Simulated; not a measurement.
## What is wrong with this input? (NbAs2)

Intended: NbAs2, r2SCAN, plane waves and PAW. The input:

```yaml
crystal:
  lattice:
    - [4.6785, -1.69115, 0.0]
    - [4.6785, 1.69115, 0.0]
    - [-3.83223, 0.0, 6.78449]
  atoms:
    - { symbol: Nb, position: [0.8444, 0.8444, 0.3044] }
    - { symbol: Nb, position: [0.1556, 0.1556, 0.6956] }
    - { symbol: As, position: [0.0729, 0.2069, 0.0257] }
    - { symbol: As, position: [0.7931, 0.9271, 0.9743] }
    - { symbol: As, position: [0.6068, 0.5828, 0.3928] }
    - { symbol: As, position: [0.4172, 0.3932, 0.6072] }
basis:
  ecutwfc: 500
kpoints:
  mp_grid: { grid: [12, 12, 6] }
  mesh: [4, 4, 4]
hamiltonian:
  xc: r2scan
scf:
  occupations: { method: gaussian, width: 0.1 }
output:
  forces: true
  stress: true
  eigenvalues: true
```

Command:

```bash
dft run input.yaml --threads 1 --pin off --max-ram 2560MiB --backend cpu --events-out ev --progress --plain --runs-dir out
```

Output, shortened:

```text
Error: YAML parse error: error: line 17 column 3: unknown field `mesh`, expected one of mp_grid, list, band_path, initial_grid, further_shifts
  --> <input>:17:3
   |
15 | kpoints:
16 |   mp_grid: { grid: [12, 12, 6] }
17 |   mesh: [4, 4, 4]
   |   ^ unknown field `mesh`, expected one of mp_grid, list, band_path, initial_grid, further_shifts
18 | hamiltonian:
19 |   xc: r2scan
   |
```

Problem. Why did this happen?

Solution. The fault is a key that the program doesn't know. The parser takes only the keys that it knows. The cure is the key removed, its setting being given under the right name.

Mended input, as a difference:

```diff
 kpoints:
-  mesh: [4, 4, 4]
```

The mended run converges, with a pressure of 3.38 GPa, no gap.

Time of the mended run: 3.1 min on 1 thread of Intel(R) Xeon(R) Platinum 8375C CPU @ 2.90GHz (Ice Lake) (shared host), peak memory 1.6 GiB.